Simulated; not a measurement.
# MnIr (P4/mmm): further runs

The runs below take MnIr through single point, equation of state, with PBE0.

All numbers are computed with an electronic-structure code; they aren't measurements. Logs are shortened: lines on timing, memory, paths and dates and some standing lists are left out, and cuts for length are marked.

## 1. The crystal as given

It takes space group P4/mmm (No. 123, tetragonal). Conventional cell: a = 2.726 Å, b = 2.726 Å, c = 3.643 Å, α = 90.00°, β = 90.00°, γ = 90.00°. Ir (site symmetry 4/mmm) is surrounded by 8 Mn at 2.65 Å and 4 Ir at 2.73 Å. Mn (site symmetry 4/mmm) is surrounded by 8 Ir at 2.65 Å and 4 Mn at 2.73 Å.

## 2. Single point, PBE0, collinear spin, ferromagnetic start, 12.72 Å³/atom (volume scaled by 0.94)

The moment here breaks from that of the other volumes: this run ended in another magnetic state.

File input.yaml:

```yaml
crystal:
  lattice:
    - [2.6702504838, 0.0, 0.0]
    - [0.0, 2.6702504838, 0.0]
    - [0.0, 0.0, 3.5686321941]
  atoms:
    - { symbol: Ir, position: [0.0, 0.0, 0.0], spin: 0.6 }
    - { symbol: Mn, position: [0.5, 0.5, 0.5], spin: 4.0 }
hamiltonian:
  xc: pbe0
  pseudopotentials: { kind: paw }
magnetization:
  spin_polarized: true
kpoints:
  mp_grid: { grid: [6, 6, 4] }
scf:
  occupations: { method: fermi_dirac, width: 0.05 }
output:
  forces: true
  stress: true
  eigenvalues: true
  write_density: true
  write_potential: true
  elf: true
  volumetric_format: npy
```

Potentials or basis: built-in PAW.

The run is started by

```
$ dft run input.yaml --threads 2 --pin off --max-ram 5632MiB --backend cpu --events-out ev --progress --plain --runs-dir out
```

Log:

```text
Warning: output.stress: scf.convergence.dr2_threshold = 1e-7 eV (the SCF's general default) is looser than the 2e-10 eV advised for a printed stress (1e-10 eV for each atom of the cell: 2). What an SCF threshold leaves in a stress goes as its square root, and in the free energy as the threshold itself, and one threshold admits the most on a small cell: of the crystals measured, under no hybrid functional and no lock of the moments, on runs that ended without the residual-converged pass, on stresses that held no estimate of that error, the worst erred by over 100 MPa in a component at 1e-7 eV an atom and by under 5 at 1e-10. Set scf.convergence.dr2_threshold to 2e-10 eV or tighter. The threshold is an SCF's pass mark: one that does not reach it within its budget of iterations ends unconverged, or closes short of it on a stop that the run arms, and scf.convergence.dr2_threshold's page says what that costs each kind of run
Warning: output.stress: scf.exx.energy_threshold = 1e-6 eV is looser than the 2e-8 eV advised for a stress under a hybrid functional (1e-8 eV for each atom of the cell: 2). Every SCF of the exchange loop can meet its threshold on dr2 while the loop round them stops early: no threshold on dr2 bounds what that leaves in the stress. Set scf.exx.energy_threshold to 2e-8 eV or tighter. The threshold is the loop's pass mark: a loop that does not reach it within its budget of cycles ends unconverged, and scf.exx.energy_threshold's page has the law
Warning: RAYON_NUM_THREADS=2 ignored (pool sized by the plan → 2); use --threads N
Engine: dft, x86_64-unknown-linux-gnu
Pseudopotentials: kind: paw
Pseudopotential: Ir, paw, valence charge 17, recommended cutoff 420 eV (normal), Ir.paw
Pseudopotential: Mn, paw, valence charge 15, recommended cutoff 420 eV (normal), Mn.paw
Functional definition: PBE0
  parameter a = 0.25
  parameter kappa = 0.804
  parameter beta = 0.06672455060314922
  exchange = (1 - a)*pbe_x(kappa = kappa, mu = beta*pi^2/3) + a*exact_x
  correlation = pbe_c(beta = beta)
Crystal: 2 atoms, lattice volume = 25.445 Å³
Basis set: ecut = 420 eV, 503 PW (Γ), exchange–correlation on 36×36×48 points (8 copies of the dense FFT grid, shifted against one another)
Bands: 23, of which v1, the nominal top of the filled ones, is band 16 counted from 1 (15 counted from 0)
Symmetry: 16 space group operations
Space group: P4/mmm (ITA 123), of the structure as read, at distance tolerance 2.9e-5 Å
Magnetic group: BNS 123.339 (UNI 999), of the structure as read, at distance tolerance 2.9e-5 Å
k-points: 30 of 144
Non-local potential: Ir, projectors of the file, l = 0: 3, l = 1: 2, l = 2: 2, l = 3: 1
Non-local potential: Mn, projectors of the file, l = 0: 3, l = 1: 2, l = 2: 3, l = 3: 1
PAW form: soft (Blöchl's): semilocal exchange-correlation on the pseudo side does not see the compensation charge
PAW frozen core: Ir, regenerated for the run's functional, and the local potential with it (the file was generated under x = pbe(κ = 0.804, μ = 0.2195149727645171), c = pbe(β = 0.06672455060314922))
PAW frozen core: Mn, regenerated for the run's functional, and the local potential with it (the file was generated under x = pbe(κ = 0.804, μ = 0.2195149727645171), c = pbe(β = 0.06672455060314922))
PAW one-centre angular grid: Ir, 590 points (default); XC on 64 Gauss nodes
PAW one-centre angular grid: Mn, 590 points (default); XC on 64 Gauss nodes
Initial density: superposition of atomic densities (chi_scale 0.1, normalization cell)
Starting moments: Σ|m| = 4.6 μB on 2 of 2 sites
Initial wavefunctions: pseudopotential atomic-orbital guess
Functional: x = pbe(κ = 0.804, μ = 0.2195149727645171), c = pbe(β = 0.06672455060314922), warm-up for x = 0.75 pbe(κ = 0.804, μ = 0.2195149727645171) + 0.25 exact, c = pbe(β = 0.06672455060314922)
iter 1 solved again at ethr=3.63e-3 eV; its pass at ethr=1.00e-1 eV (dr2=1.16e0 eV) is discarded
SCF iter   1: F=—  HF=-15833.955326 eV  |F-HF|=—  |Δ(HF+E_count)|=         —  Δρ=8.50e-2 (↑8.50e-2 ↓7.58e-2)  dr2=1.16e0  dr2_m=1.31e0  M=2.972 μB ∫|m|=3.042 μB  β_m=0.30  ethr=3.63e-3  ⟨swp⟩=2.8  Hψ=6806  notcnv=0
preconditioner: auto → none  [metal: Δε(μ)=0.022 eV  Ē_g=10.057 eV  σ=0.050 eV  W_gap=0.11  n_scr=6 (ndim 8)  ℏωp=29.4 eV  f_vac=0.000  D(μ)=2.96/eV (n_scr^D=36)  sad-step TF]
[... 258 lines left out ...]
hybrid SCF converged: 18 outer / 126 inner (+30 warm-up), last move |dexx| = 7.28e-9 eV, tail = 2.34e-8 eV
Magnetization: 1.8333 μB (16.9167 up, 15.0833 down)
Absolute magnetization: 2.9177 μB (∫|ρ↑−ρ↓|, with the PAW one-centre terms)
Spin contamination: 0.6353 ħ² per cell (⟨S²⟩ above its minimum at these occupations)
Per-site moments (μB) at R_I (Å): [(-0.43712515040671407, 1.071619328305685), (2.312768983394653, 1.071619328305685)]
Free energy (F): -15831.486601 eV
Frozen-core exchange: fock
Harris-Foulkes:  -15831.486601 eV  (|F-HF|=8.48e-10)
Internal energy: -15831.483503 eV  (E = F + TS)
E sigma→0 (E₀):  -15831.485052 eV
Entropy (-TS):   -0.003098 eV (-1.549 meV/atom)
Fermi energy:    22.821500 eV
--- Per-component energies (eV) ---
  E_band       = -343.337174
  E_kinetic    = 929.814674
  E_local      = -2681.867584  (includes V_loc(G=0)·N_el)
  E_nonlocal   = 314.370108
  E_hartree    = 1081.973278
  E_xc         = -295.749887
  E_vxc        = -345.333008  (∫ρ·V_xc dr)
  E_exx        = -134.495110  (= α·E_x^exact, valence–valence)
  E_paw        = -10473.349568  (= ΣΔE_a)
  E_vpaw       = -455.276606  (= ΣTr[D̂ρ^β])
  E_aug_tail   = 0.000036  (compensation charges beyond the density's cutoff)
  E_ewald      = -4569.766190
  E_core_change = -2.413260  (= ΣΔE_core)
  E_smearing   = -0.003098  (= −TS)
  E_closure    = -0.000000  (closes the sum)
  Σ components = -15831.486601   (vs F -15831.486601, Δ=0.00e0)
--- Forces (eV/Å), atoms counted from 1 ---
  atom   1  Ir    -0.00000000    -0.00000000     0.00000000
  atom   2  Mn     0.00000000     0.00000000     0.00000000
  max |Σ_I F_I| component: 4.97e-29 eV/Å
--- Stress (GPa, compression-positive) ---
        8.875461       0.000000       0.000000
        0.000000       8.875461       0.000000
        0.000000       0.000000      11.948964
  P = ⅓ Tr σ = 9.9000 GPa (99.000 kbar)
--- Band table (eV; the first three rows and the last of 60) ---
  k-point 0 ↑: bands = ["-74.2877", "-64.2601", "-32.0029", "-31.1392", "-31.1392", "-29.7466", "-29.4704", "-29.4704", "11.1063", "14.0894", "15.2208", "18.1959", "18.1959", "19.0284", "19.9377", "20.2478", "23.4927", "24.3818", "24.3818", "26.3403", "36.2519", "36.2519", "36.7799"]
  k-point 1 ↑: bands = ["-74.2876", "-64.2604", "-31.9764", "-31.1308", "-31.1308", "-29.7950", "-29.4792", "-29.4792", "12.0423", "14.6272", "15.5679", "18.6304", "18.6304", "19.1608", "19.4144", "19.6439", "23.1644", "23.1644", "23.3602", "23.4389", "38.2852", "38.2852", "39.4808"]
  k-point 2 ↑: bands = ["-74.2867", "-64.2606", "-31.9483", "-31.1212", "-31.1212", "-29.8402", "-29.4826", "-29.4826", "13.3962", "15.4342", "16.0340", "18.8218", "18.9321", "19.3013", "19.4917", "19.4917", "19.8780", "21.1718", "21.1718", "23.4034", "40.2294", "40.9233", "41.6671"]
  k-point 29 ↓: bands = ["-74.5470", "-60.9872", "-30.4654", "-30.4654", "-30.1385", "-28.3020", "-28.3020", "-27.5480", "14.8828", "16.3831", "16.3831", "20.4710", "21.0306", "21.0306", "21.2716", "24.7193", "25.5476", "26.0417", "33.1030", "33.1030", "34.3995", "34.4185", "34.4318"]
```

rho_z.tsv:

```text
# z_ang	rho[e/angstrom^3]	rho_spin[e/angstrom^3]
# format = dft-planar-average/11
# lattice	2.670250484	0.000000000	0.000000000
# lattice	0.000000000	2.670250484	0.000000000
# lattice	0.000000000	0.000000000	3.568632194
# sites	2
# site	77	0.000000000	0.000000000	0.000000000
# site	25	1.335125242	1.335125242	1.784316097
0.000000	2.031328e0	-2.212428e-2
0.148693	1.940106e0	-3.659604e-2
0.297386	1.679424e0	-5.738341e-2
0.446079	1.305041e0	-5.505779e-2
0.594772	9.230714e-1	-3.355522e-2
0.743465	6.380351e-1	-8.843968e-3
0.892158	4.927912e-1	1.623732e-2
1.040851	4.797364e-1	4.786370e-2
1.189544	6.256651e-1	9.595319e-2
1.338237	9.985263e-1	1.672415e-1
1.486930	1.587576e0	2.504568e-1
1.635623	2.184184e0	3.176927e-1
1.784316	2.442874e0	3.433071e-1
1.933009	2.184184e0	3.176927e-1
2.081702	1.587576e0	2.504568e-1
2.230395	9.985263e-1	1.672415e-1
2.379088	6.256651e-1	9.595319e-2
2.527781	4.797364e-1	4.786370e-2
2.676474	4.927912e-1	1.623732e-2
2.825167	6.380351e-1	-8.843968e-3
2.973860	9.230714e-1	-3.355522e-2
3.122553	1.305041e0	-5.505779e-2
3.271246	1.679424e0	-5.738341e-2
3.419939	1.940106e0	-3.659604e-2
```

Run time: 3.8 min. Hardware: 2 threads of AMD EPYC (Zen 3), shared host; peak memory 1 GiB.

What came out:

```
Free energy            : -15831.4866 eV
Pressure               : 9.9 GPa
Band gap on the k mesh : none (metal or under the smearing width)
Net moment             : 1.83 μB per cell
Absolute moment        : 2.92 μB per cell
Site moments           : Ir -0.44; Mn +2.31 μB
```

Caveat: the k mesh is coarse (spacing up to 0.44 Å⁻¹), so the values aren't converged, least of all with exact exchange; the magnetic or orbital state may not be the lowest; the PAW data sets come from PBE, with cores solved anew for the run's functional, which leaves a small shift of forces and pressure; the starting moments weren't kept; the thresholds are loose for stress.

## 3. Single point, PBE0, collinear spin, ferromagnetic start, 12.99 Å³/atom (volume scaled by 0.96)

Edit input.yaml of step 2 so:

```diff
@@ -2,5 +2,5 @@
   lattice:
-    - [2.6702504838, 0.0, 0.0]
-    - [0.0, 2.6702504838, 0.0]
-    - [0.0, 0.0, 3.5686321941]
+    - [2.6890556843, 0.0, 0.0]
+    - [0.0, 2.6890556843, 0.0]
+    - [0.0, 0.0, 3.5937642347]
   atoms:
@@ -21,5 +21 @@
   eigenvalues: true
-  write_density: true
-  write_potential: true
-  elf: true
-  volumetric_format: npy
```

Potentials or basis: built-in PAW.

The run is started by

```
$ dft run input.yaml --threads 2 --pin off --max-ram 5632MiB --backend cpu --events-out ev --progress --plain --runs-dir out
```

It took 3.4 min on 2 threads of AMD EPYC (Zen 3), shared host; peak memory 1 GiB.

The run converged. Its results:

```yaml
Free_energy: -15832.5954 eV
Pressure: 25.1 GPa
Band_gap_on_the_k_mesh: none (metal or under the smearing width)
Net_moment: 3.64 μB per cell
Absolute_moment: 4.35 μB per cell
Site_moments: Ir -0.23; Mn +3.82 μB
```

Caveat: the k mesh is coarse (spacing up to 0.44 Å⁻¹), so the values aren't converged, least of all with exact exchange; the magnetic or orbital state may not be the lowest; the PAW data sets come from PBE, with cores solved anew for the run's functional, which leaves a small shift of forces and pressure; the thresholds are loose for stress.

## 4. Single point, PBE0, collinear spin, ferromagnetic start, 13.26 Å³/atom (volume scaled by 0.98)

Edit input.yaml of step 3 so:

```diff
@@ -2,5 +2,5 @@
   lattice:
-    - [2.6890556843, 0.0, 0.0]
-    - [0.0, 2.6890556843, 0.0]
-    - [0.0, 0.0, 3.5937642347]
+    - [2.7076014819, 0.0, 0.0]
+    - [0.0, 2.7076014819, 0.0]
+    - [0.0, 0.0, 3.6185495989]
   atoms:
```

The run is started by

```
$ dft run input.yaml --threads 2 --pin off --max-ram 5632MiB --backend cpu --events-out ev --progress --plain --runs-dir out
```

Run time: 2.4 min. Hardware: 2 threads of AMD EPYC (Zen 3), shared host; peak memory 1.1 GiB.

Results (log left out):

| Quantity | Value |
| --- | --- |
| Free energy | -15832.6697 eV |
| Pressure | 18.7 GPa |
| Band gap on the k mesh | none (metal or under the smearing width) |
| Net moment | 3.64 μB per cell |
| Absolute moment | 4.42 μB per cell |
| Site moments | Ir -0.26; Mn +3.86 μB |

Caveat: the k mesh is coarse (spacing up to 0.43 Å⁻¹), so the values aren't converged, least of all with exact exchange; the magnetic or orbital state may not be the lowest; the PAW data sets come from PBE, with cores solved anew for the run's functional, which leaves a small shift of forces and pressure; the thresholds are loose for stress.

## 5. Single point, PBE0, collinear spin, ferromagnetic start, 13.53 Å³/atom

Edit input.yaml of step 4 so:

```diff
@@ -2,5 +2,5 @@
   lattice:
-    - [2.7076014819, 0.0, 0.0]
-    - [0.0, 2.7076014819, 0.0]
-    - [0.0, 0.0, 3.6185495989]
+    - [2.7258966415, 0.0, 0.0]
+    - [0.0, 2.7258966415, 0.0]
+    - [0.0, 0.0, 3.643]
   atoms:
```

The run is started by

```
$ dft run input.yaml --threads 2 --pin off --max-ram 5632MiB --backend cpu --events-out ev --progress --plain --runs-dir out
```

Wall time 2 min (2 threads of AMD EPYC (Zen 3), shared host); peak memory 1.1 GiB.

Results (log left out):

```
Free energy            : -15832.7231 eV
Pressure               : 12.9 GPa
Band gap on the k mesh : none (metal or under the smearing width)
Net moment             : 3.64 μB per cell
Absolute moment        : 4.47 μB per cell
Site moments           : Ir -0.29; Mn +3.89 μB
```

Caveat: the k mesh is coarse (spacing up to 0.43 Å⁻¹), so the values aren't converged, least of all with exact exchange; the magnetic or orbital state may not be the lowest; the PAW data sets come from PBE, with cores solved anew for the run's functional, which leaves a small shift of forces and pressure; the thresholds are loose for stress.

## 6. Single point, PBE0, collinear spin, ferromagnetic start, 13.81 Å³/atom (volume scaled by 1.02)

Edit input.yaml of step 5 so:

```diff
@@ -2,5 +2,5 @@
   lattice:
-    - [2.7258966415, 0.0, 0.0]
-    - [0.0, 2.7258966415, 0.0]
-    - [0.0, 0.0, 3.643]
+    - [2.7439494632, 0.0, 0.0]
+    - [0.0, 2.7439494632, 0.0]
+    - [0.0, 0.0, 3.6671265309]
   atoms:
```

Potentials or basis: built-in PAW.

The run is started by

```
$ dft run input.yaml --threads 2 --pin off --max-ram 5632MiB --backend cpu --events-out ev --progress --plain --runs-dir out
```

Run time: 2.1 min. Hardware: 2 threads of AMD EPYC (Zen 3), shared host; peak memory 1 GiB.

It converged, with:

```
Free energy            : -15832.7667 eV
Pressure               : 8.9 GPa
Band gap on the k mesh : none (metal or under the smearing width)
Net moment             : 3.75 μB per cell
Absolute moment        : 4.55 μB per cell
Site moments           : Ir -0.28; Mn +3.97 μB
```

Caveat: the k mesh is coarse (spacing up to 0.43 Å⁻¹), so the values aren't converged, least of all with exact exchange; the magnetic or orbital state may not be the lowest; the PAW data sets come from PBE, with cores solved anew for the run's functional, which leaves a small shift of forces and pressure; the thresholds are loose for stress.

## 7. Single point, PBE0, collinear spin, ferromagnetic start, 14.08 Å³/atom (volume scaled by 1.04)

Edit input.yaml of step 6 so:

```diff
@@ -2,5 +2,5 @@
   lattice:
-    - [2.7439494632, 0.0, 0.0]
-    - [0.0, 2.7439494632, 0.0]
-    - [0.0, 0.0, 3.6671265309]
+    - [2.7617678162, 0.0, 0.0]
+    - [0.0, 2.7617678162, 0.0]
+    - [0.0, 0.0, 3.6909397081]
   atoms:
```

The run is started by

```
$ dft run input.yaml --threads 2 --pin off --max-ram 5632MiB --backend cpu --events-out ev --progress --plain --runs-dir out
```

Run time: 1.8 min. Hardware: 2 threads of AMD EPYC (Zen 3), shared host; peak memory 1.1 GiB.

Results (log left out):

| Property | Result |
| --- | --- |
| Free energy | -15832.7888 eV |
| Pressure | 4.3 GPa |
| Band gap on the k mesh | none (metal or under the smearing width) |
| Net moment | 3.75 μB per cell |
| Absolute moment | 4.60 μB per cell |
| Site moments | Ir -0.30; Mn +4.01 μB |

Caveat: the k mesh is coarse (spacing up to 0.43 Å⁻¹), so the values aren't converged, least of all with exact exchange; the magnetic or orbital state may not be the lowest; the PAW data sets come from PBE, with cores solved anew for the run's functional, which leaves a small shift of forces and pressure; the thresholds are loose for stress.

## 8. Single point, PBE0, collinear spin, ferromagnetic start, 14.35 Å³/atom (volume scaled by 1.06)

Edit input.yaml of step 7 so:

```diff
@@ -2,5 +2,5 @@
   lattice:
-    - [2.7617678162, 0.0, 0.0]
-    - [0.0, 2.7617678162, 0.0]
-    - [0.0, 0.0, 3.6909397081]
+    - [2.7793591683, 0.0, 0.0]
+    - [0.0, 2.7793591683, 0.0]
+    - [0.0, 0.0, 3.7144495121]
   atoms:
```

The run is started by

```
$ dft run input.yaml --threads 2 --pin off --max-ram 5632MiB --backend cpu --events-out ev --progress --plain --runs-dir out
```

Run time: 2.4 min. Hardware: 2 threads of AMD EPYC (Zen 3), shared host; peak memory 1.1 GiB.

The run converged. Its results:

```yaml
Free_energy: -15832.8160 eV
Pressure: 1.5 GPa
Band_gap_on_the_k_mesh: none (metal or under the smearing width)
Net_moment: 3.89 μB per cell
Absolute_moment: 4.65 μB per cell
Site_moments: Ir -0.27; Mn +4.09 μB
```

Caveat: the k mesh is coarse (spacing up to 0.42 Å⁻¹), so the values aren't converged, least of all with exact exchange; the magnetic or orbital state may not be the lowest; the PAW data sets come from PBE, with cores solved anew for the run's functional, which leaves a small shift of forces and pressure; the thresholds are loose for stress.

## 9. Equation of state, PBE0, collinear spin, ferromagnetic start

Potentials or basis: built-in PAW.

This step only gathers the single runs of the series.

Results:

| Quantity | Value |
| --- | --- |
| Equilibrium volume | 13.44 Å³/atom (rough: see the caveat) |
| Bulk modulus at fixed shape and positions | 2518 GPa (rough) |

Energy against volume, from the lowest point:
```
volume (Å³/atom)  energy (meV/atom)
          12.723             664.68
          12.993             110.27
          13.264              73.11
          13.535              46.43
          13.805              24.61
          14.076              13.56
          14.347               0.00
```

Caveat: the k mesh is coarse (spacing up to 0.43 Å⁻¹), so the values aren't converged, least of all with exact exchange; the magnetic or orbital state may not be the lowest; the fit is doubtful: noisy points or a state that changes with volume; the cell was scaled at fixed shape and fractional positions, which overstates the stiffness of a crystal with free parameters, most of all of layers and chains; the PAW data sets were made with another functional, which shifts forces and pressure a little. The run has no spin-orbit coupling, so splittings on Ir are missing.
